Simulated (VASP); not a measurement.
Runs of VASP 6.6.1 on SiO2. It takes space group P6_422 (No. 181, hexagonal). Conventional cell: a = 5.061 Å, b = 5.061 Å, c = 5.541 Å, α = 90.00°, β = 90.00°, γ = 120.00°. Si (site symmetry 222) has 4 O at 1.61 Å as nearest neighbours. O (site symmetry 2) has 2 Si at 1.61 Å as nearest neighbours. The cell comes from a database or a generator and needn't be the stable form of this composition.

```tsv
level	potentials or basis	gap on the mesh (eV)	pressure (GPa)	relaxed volume (Å³/atom)
RPBE	VASP PAW PBE potentials, release 64 (Si, O)	5.68	0.0	14.22
vdW-DF-cx	VASP PAW PBE potentials, release 64 (Si, O)	5.70	0.0	(b)
BLYP	VASP PAW PBE potentials, release 64 (Si, O)	5.51	0.0	14.20
LDA	VASP PAW LDA potentials, release 64 (Si, O)	5.49	0.0	13.52
r2SCAN	VASP PAW PBE potentials, release 64 (Si, O)	6.30	0.0	(a)
```

Alike in all rows: task relaxation of cell and atoms; no spin polarisation; cell relaxed; k mesh 5 × 5 × 4; cutoff (eV) 600; smearing fermi-dirac 0.05 eV.

**Question.** Fill in the values left out.

**Answer.** (a) 13.65; (b) 13.88.

Caveats: an odd mesh through Γ misses points on the zone boundary, where band edges often lie; the PAW data sets were made with another functional, which shifts forces and pressure a little (some runs).

Wall time of the runs with 9 atoms in the input: LDA cell relaxation, 1.9 min; RPBE cell relaxation, 3.5 min; r2SCAN cell relaxation, 7.1 min; BLYP cell relaxation, 7.4 min; vdW-DF-cx cell relaxation, 13 min. They ran on one MPI rank of Intel Xeon Platinum 8488C (Sapphire Rapids). Each time covers all that its run computed. The hosts were shared, so the times are rough.
